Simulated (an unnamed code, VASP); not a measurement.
**One calculation of BaO2, two programs**

Contents of INCAR:

```
SYSTEM = BaO2
PREC     = Accurate       ! precision mode
ENCUT    = 520            ! plane-wave cutoff, eV
EDIFF    = 1E-7           ! SCF threshold, eV
ISMEAR   = 0              ! smearing method
SIGMA    = 0.05           ! smearing width, eV
LREAL    = .False.        ! projectors in reciprocal space
LASPH    = .True.         ! aspherical terms in the spheres
NELM     = 100            ! most SCF steps
ALGO     = Fast           ! electronic algorithm
ISIF     = 2              ! what is computed and relaxed
LWAVE    = .False.        ! write WAVECAR
LCHARG   = .False.        ! write CHGCAR
GGA      = PE             ! functional
NBANDS   = 18             ! bands
```

Contents of KPOINTS:

```
regular mesh
0
Gamma
  10 10 10
  0 0 0
```

The input POSCAR:

```
BaO2
1.0
   -1.8817920000      1.9008000000      3.3893000000
    1.8817920000     -1.9008000000      3.3893000000
    1.8817920000      1.9008000000     -3.3893000000
Ba O
1 2
Direct
    0.0000000000      0.0000000000      0.0000000000
    0.3907000000      0.3907000000      0.0000000000
    0.6093000000      0.6093000000      0.0000000000
```

Input for the unnamed code:

```yaml
crystal:
  lattice:
    - [-1.881792, 1.9008, 3.3893]
    - [1.881792, -1.9008, 3.3893]
    - [1.881792, 1.9008, -3.3893]
  atoms:
    - { symbol: Ba, position: [0.0, 0.0, 0.0] }
    - { symbol: O, position: [0.3907, 0.3907, 0.0] }
    - { symbol: O, position: [0.6093, 0.6093, 0.0] }
basis:
  ecutwfc: 420
kpoints:
  mp_grid: { grid: [10, 10, 10] }
hamiltonian:
  xc: pbe
scf:
  occupations: { method: gaussian, width: 0.05 }
output:
  forces: true
  stress: true
  eigenvalues: true
```

Change from the starting cell: strain -0.0100 x Voigt [1, 0, 0, 0, 0, 0], atoms carried along.

Alike in both runs: task single point; functional PBE; k mesh 10 × 10 × 10; occupations gaussian, width 0.05 eV; no spin polarisation.

```csv
,VASP,unnamed code
version,VASP 6.6.1,unnamed code
potentials or method,"VASP PAW PBE potentials, release 64 (Ba_sv, O)","scalar-relativistic, plane waves, PAW"
plane-wave cutoff (eV),520,420
valence electrons in the cell,22,22
```

|  | VASP | unnamed code | unnamed code less VASP |
| --- | --- | --- | --- |
| gap on the k mesh at the Fermi level (eV) | 2.16 | 2.27 | +0.110 |
| least direct gap on the mesh (eV) | 2.16 | 2.27 | +0.110 |
| pressure (GPa) | 6.1 | 3.8 | -2.31 |
| largest component of the traceless stress (GPa) | 0.88 | 0.50 | -0.378 |
| rms of the force components (eV/Å) | 0.133 | 0.030 | -0.1023 |

Atom by atom the forces differ by 0.102 eV/Å (rms over components).

Caveats: spin-orbit coupling is left out, which moves the levels of the heavy elements. A k mesh can miss the band edges.
